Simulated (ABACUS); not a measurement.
**FeAgO2 under changes of volume**

One of the cells (12.144 Å³/atom); the others are scaled copies at fixed shape and fractional positions:

```
Ag Fe O
1.0
     1.50935    0.87142    6.15508
    -1.50935    0.87142    6.15508
     0.00000   -1.74285    6.15508
Ag Fe O
1 1 2
Direct
  0.00000 0.00000 0.00000
  0.50000 0.50000 0.50000
  0.88880 0.88880 0.88880
  0.11120 0.11120 0.11120
```

- Program: ABACUS 3.10.1
- Functional: PBE
- Potentials or basis: PseudoDojo NC SR 0.4.1 PBE standard
- Cutoff: 1225 eV
- Density cutoff: 4898 eV
- Basis: plane waves
- k mesh: 10 × 10 × 10
- Occupations: fermi-dirac, width 0.05 eV
- Spin: collinear spin, ferromagnetic start
- Starting moments: [0.0, 3.0, 0.0, 0.0] μB

| volume (Å³/atom) | energy over the lowest point (meV/atom) | pressure (GPa) | moment (μB per cell) | largest force (eV/Å) |
| --- | --- | --- | --- | --- |
| 11.648 | ? | ? | ? | ? |
| 11.896 | 29.95 | 11.2 | 4.82 | 0.184 |
| 12.144 | 14.84 | 7.7 | 4.88 | 0.116 |
| 12.391 | 5.01 | 4.5 | 4.92 | 0.045 |
| 12.639 | 0.00 | 1.6 | 4.95 | 0.026 |

Q: What does the run at 11.648 Å³/atom give?

A: Energy over the lowest point 50.78 meV/atom; pressure 14.9 GPa; moment 4.73 μB per cell; largest force 0.237 eV/Å.

Worked out: A Birch-Murnaghan fit of order 2 (a polynomial in V^(-2/3)) to the other rows has its minimum at 12.80 Å³/atom, just outside them, with B0 = V·E''(V) = 136 GPa at fixed shape and positions, which overstates the stiffness. It gives 50.94 meV/atom at 11.648 Å³/atom, against the run's 50.78, and -dE/dV = 15.6 GPa, against 14.9. A parabola through the other rows of the moment, of slope 0.325 μB per Å³/atom there, extrapolates to 4.75 μB, against the run's 4.73.

Energies are extrapolated to zero smearing.

Caveats: a cell with one magnetic atom can't hold antiferromagnetic order, which such compounds often take.

Cost: 5 timed runs behind this (PBE equation of state; inputs of 4 atoms) took 4.1 to 5.8 min of wall time each (median 5.1 min), on 4 MPI ranks of AMD EPYC 9R45 (Zen 5). Launch command: `OMP_NUM_THREADS=1 mpirun -np 4 abacus > log`. The hosts were shared with other jobs, which can slow a run.
